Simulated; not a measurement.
Runs of the program on Ru. Symmetry: P6_3/mmc, No. 194, hexagonal system. The conventional cell has a = 2.706 Å, b = 2.706 Å, c = 4.282 Å, α = 90.00°, β = 90.00°, γ = 120.00°. Ru (site symmetry -6m2) is surrounded by 12 Ru at 2.65 to 2.71 Å.

| task | level | potentials or basis | spin | U | k mesh | cutoff (eV) | smearing | driver | eos | hubbard projectors | double counting | other keys | mesh quality | gap on the mesh (eV) | pressure (GPa) | V0 of scaled cells (Å³/atom) | B0 (GPa) |
| --- | --- | --- | --- | --- | --- | --- | --- | --- | --- | --- | --- | --- | --- | --- | --- | --- | --- |
| equation of state | PBE | SPMS NC | off | - | 11 × 11 × 6 | 653 | gaussian 0.025 eV | calculator | murnaghan | - | - | - | not flagged | - | - | (b) | 313 |
| density of states | r2SCAN | PseudoDojo standard | off | - | 11 × 11 × 6 | 1143 | tetrahedron | chain | - | - | - | - | not flagged | none | -3.4 | - | - |
| equation of state | r2SCAN0 | built-in PAW | off | - | 6 × 6 × 3 | 500 | fermi-dirac 0.05 eV | - | - | - | - | - | coarse | - | - | 13.09 | (a) |
| single point | exchange-only PBE | built-in PAW | non-collinear, antiferromagnetic start, SOC | - | 11 × 11 × 6 | 420 | gaussian 0.15 eV | chain | - | - | - | - | not flagged | none | 37.4 | - | - |
| density of states | r2SCAN | PseudoDojo standard (PBE files) | off | - | 11 × 11 × 6 | 1143 | tetrahedron | - | - | - | - | - | not flagged | none | -3.4 | - | - |
| single point | RPBE+D4+U | built-in PAW polarizable | off | Ru d U = 6 eV | 11 × 11 × 6 | 420 | cold 0.05 eV | calculator | - | atomic | amf | scf.eigensolver.kind = davidson; basis.precision = f64; … | not flagged | - | -2.2 | - | - |
| equation of state | PBEsol | JTH PAW | off | - | 11 × 11 × 6 | 1800 | fermi-dirac 0.05 eV | calculator | sjeos | - | - | - | not flagged | - | - | 13.31 | 345 |

Alike in all rows: cell as given.

Q: Estimate the missing entries.

A: (a) 384; (b) 13.79.

Caveats: some runs use coarse meshes; the potentials were made for another functional, which shifts forces and pressure (some runs); the cell was scaled at fixed shape and fractional positions, which overstates the stiffness of a crystal with free parameters, most of all of layers and chains (some runs); the meta-GGA runs on potentials made for a GGA (some runs); with tetrahedron occupations forces and stress needn't match the slope of the energy (some runs); the PAW data sets were made with another functional, which shifts forces and pressure a little (some runs); the pressure on the cell as given is tens of GPa (some runs); the starting moments weren't kept (some runs).

A k mesh can miss the band edges, and rows without SOC leave out spin-orbit coupling on Ru.

A gap of «none» marks a metal or a gap under the smearing width.

Run times: 7 timed runs behind this (inputs of 2 atoms) took 12 s to 3.2 min of wall time each (median 16 s), on 2 threads of Arm Neoverse V1. For example: PBE equation of state, 12 s; RPBE+D4+U single point, 16 s; PBEsol equation of state, 43 s; r2SCAN0 equation of state, 2.3 min. The times give a sense of scale, and aren't a controlled comparison. The hosts were shared with other jobs. The program was a development build.
